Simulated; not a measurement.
## Si with Sb replacing Si — gradients around a point defect

Defect: Sb replacing Si, cell charge +1, 48 atoms; a supercell of Si (space group P6_3/mmc) built from an entry of the Crystallography Open Database (COD), with the ions relaxed around the defect (PBE).

```
CELL_PARAMETERS angstrom
11.38440 0.00000 0.00000
-3.79480 6.57279 0.00000
0.00000 0.00000 12.70990
ATOMIC_POSITIONS crystal
Sb 0.99924 0.99934 0.40910
Si 0.99762 0.49820 0.40888
Si 0.33558 0.00045 0.40869
Si 0.33811 0.50496 0.40851
Si 0.66610 0.00381 0.40816
Si 0.66333 0.49317 0.40775
Si 0.00006 0.00001 0.90749
Si 0.00033 0.50027 0.90690
Si 0.33432 0.99988 0.90695
Si 0.33448 0.50172 0.90723
Si 0.66550 0.99975 0.90676
Si 0.66535 0.49837 0.90684
Si 0.99987 0.99997 0.09313
Si 0.99913 0.49930 0.09086
Si 0.33495 0.00066 0.09149
Si 0.33518 0.50200 0.09180
Si 0.66558 0.00065 0.09131
Si 0.66527 0.49752 0.09140
Si 0.00019 0.00001 0.61023
Si 0.00154 0.50115 0.59393
Si 0.33310 0.99899 0.59340
Si 0.33336 0.50089 0.59333
Si 0.66621 0.99915 0.59294
Si 0.66573 0.49976 0.59263
Si 0.12095 0.35924 0.33777
Si 0.11981 0.82128 0.33743
Si 0.44245 0.33049 0.34226
Si 0.44621 0.83617 0.34304
Si 0.77793 0.33393 0.34121
Si 0.75902 0.81888 0.33722
Si 0.22348 0.16772 0.84602
Si 0.22245 0.66673 0.84401
Si 0.55549 0.16656 0.84234
Si 0.55596 0.66700 0.84319
Si 0.88808 0.16683 0.84566
Si 0.88792 0.66515 0.84558
Si 0.11237 0.33591 0.15263
Si 0.11223 0.83256 0.15239
Si 0.44387 0.33267 0.15595
Si 0.44473 0.83385 0.15662
Si 0.77770 0.33334 0.15507
Si 0.77574 0.83178 0.15221
Si 0.22671 0.17012 0.65990
Si 0.22297 0.66715 0.65776
Si 0.55557 0.16663 0.65609
Si 0.55542 0.66658 0.65682
Si 0.88659 0.16947 0.65966
Si 0.88624 0.66002 0.65948
```

Sites (sets of like atoms) are named by element and the number of their first atom in this list.

The defect sits at fractional position (0.9992, 0.9993, 0.4091).

Computed with an electronic-structure code: DFT, PBE, plane waves and PAW, scalar-relativistic, 420 eV cutoff, Γ-centred 2×3×2 k-points, Fermi–Dirac smearing 0.01 eV, cell charge +1.

V_zz is the principal component of the electric field gradient with the largest magnitude, η = (V_xx − V_yy)/V_zz and C_Q = eQV_zz/h.

Moments used: Q(121Sb) = -543.0 mb. A dash for C_Q marks nuclei without such a moment.

The last gradient column comes from a run on the pure host: its own cell of 8 atoms at the same lattice, PBE, 10×10×3 k-points, ions relaxed with PBE. Small differences can come from the two k-meshes.

Q: List the sites by distance from the defect with their parameters.

A: The run is not spin-polarised.

```json
{"site": "Sb", "atoms alike": "1", "distance (Å)": "0.00", "to the next image (Å)": "7.59", "V_zz (10²¹ V/m²)": "2.93", "η": "0.20", "C_Q (MHz)": "-38.4", "V_zz (η) in the pure host": "Si 0.53 (0.00)"}
{"site": "Si26", "atoms alike": "1", "distance (Å)": "2.53", "to the next image (Å)": "5.75", "V_zz (10²¹ V/m²)": "3.97", "η": "0.19", "C_Q (MHz)": "–", "V_zz (η) in the pure host": "0.62 (0.00)"}
{"site": "Si25", "atoms alike": "1", "distance (Å)": "2.53", "to the next image (Å)": "5.75", "V_zz (10²¹ V/m²)": "3.95", "η": "0.17", "C_Q (MHz)": "–", "V_zz (η) in the pure host": "0.62 (0.00)"}
{"site": "Si30", "atoms alike": "1", "distance (Å)": "2.54", "to the next image (Å)": "7.78", "V_zz (10²¹ V/m²)": "4.19", "η": "0.17", "C_Q (MHz)": "–", "V_zz (η) in the pure host": "0.62 (0.00)"}
{"site": "Si19", "atoms alike": "1", "distance (Å)": "2.56", "to the next image (Å)": "8.01", "V_zz (10²¹ V/m²)": "5.31", "η": "0.01", "C_Q (MHz)": "–", "V_zz (η) in the pure host": "0.53 (0.00)"}
{"site": "Si2", "atoms alike": "1", "distance (Å)": "3.79", "to the next image (Å)": "3.80", "V_zz (10²¹ V/m²)": "-0.53", "η": "0.46", "C_Q (MHz)": "–", "V_zz (η) in the pure host": "0.53 (0.00)"}
{"site": "Si5", "atoms alike": "1", "distance (Å)": "3.81", "to the next image (Å)": "6.54", "V_zz (10²¹ V/m²)": "-0.59", "η": "0.81", "C_Q (MHz)": "–", "V_zz (η) in the pure host": "0.53 (0.00)"}
{"site": "Si3", "atoms alike": "1", "distance (Å)": "3.82", "to the next image (Å)": "6.58", "V_zz (10²¹ V/m²)": "-0.52", "η": "0.91", "C_Q (MHz)": "–", "V_zz (η) in the pure host": "0.53 (0.00)"}
{"site": "Si6", "atoms alike": "1", "distance (Å)": "3.83", "to the next image (Å)": "6.55", "V_zz (10²¹ V/m²)": "-0.53", "η": "0.75", "C_Q (MHz)": "–", "V_zz (η) in the pure host": "0.53 (0.00)"}
{"site": "Si4", "atoms alike": "1", "distance (Å)": "3.85", "to the next image (Å)": "6.52", "V_zz (10²¹ V/m²)": "-0.60", "η": "0.82", "C_Q (MHz)": "–", "V_zz (η) in the pure host": "0.53 (0.00)"}
{"site": "Si48", "atoms alike": "1", "distance (Å)": "3.89", "to the next image (Å)": "6.59", "V_zz (10²¹ V/m²)": "0.53", "η": "0.72", "C_Q (MHz)": "–", "V_zz (η) in the pure host": "0.62 (0.00)"}
{"site": "Si47", "atoms alike": "1", "distance (Å)": "3.89", "to the next image (Å)": "6.59", "V_zz (10²¹ V/m²)": "0.53", "η": "0.74", "C_Q (MHz)": "–", "V_zz (η) in the pure host": "0.62 (0.00)"}
{"site": "Si33", "atoms alike": "1", "distance (Å)": "7.99", "to the next image (Å)": "7.99", "V_zz (10²¹ V/m²)": "0.80", "η": "0.03", "C_Q (MHz)": "–", "V_zz (η) in the pure host": "0.62 (0.00)"}
```

The nearest sites are listed, then the nearest (where missing) and the farthest of each element: 13 of 47 sites, with |V_zz| up to 1.53 on the others.

Against the pure host, among the host's own atoms, the gradient tensor moves most on Si19 at 2.56 Å, by 4.78 along its most changed direction (V_zz from 0.53 to 5.31); on Si33, the farthest listed (7.99 Å), it moves by 0.18. On Si26, Si25, Si30, Si2, Si5, Si3, Si6 and Si4 the largest value lies along another axis than in the host, so the two V_zz can't be compared directly.

The impurity has 4 Si at 2.53–2.56 Å.

The defect repeats with the cell of 48 atoms, so it feels its images. Si2 and Si33 lie about as near to a second image as to the first, so V_zz and η there (zeros too) aren't those beside a lone defect. The shape of the repeated cell lowers the symmetry of the defect's site from 3m to 1, so η and the spread among like neighbours partly reflect the cell. A uniform background compensates the cell's charge. Without spin–orbit coupling (the program notes it for Sb) the gradients can shift by some per cent, and by up to a factor of two as the program warns. With these PAW files V_zz is typically within 2 to 3 % of all-electron values, but misses above 10 % occur on Sb. With a gap of 0.4 eV on this mesh, small gradients can still move by 0.1 × 10²¹ V/m² or more as the k-mesh gets denser. Where η is near 1 the sign of V_zz means little.

The relaxation (4 steps) took 3.6 min of wall time (3.6 min of CPU time) and 1.9 GiB at its peak, on 1 thread of Intel Xeon 6975P-C (Granite Rapids) (x86_64; 32 cores open to the job, memory cap 3.0 GiB, no GPU), a shared host with a load of 0.6 a core.
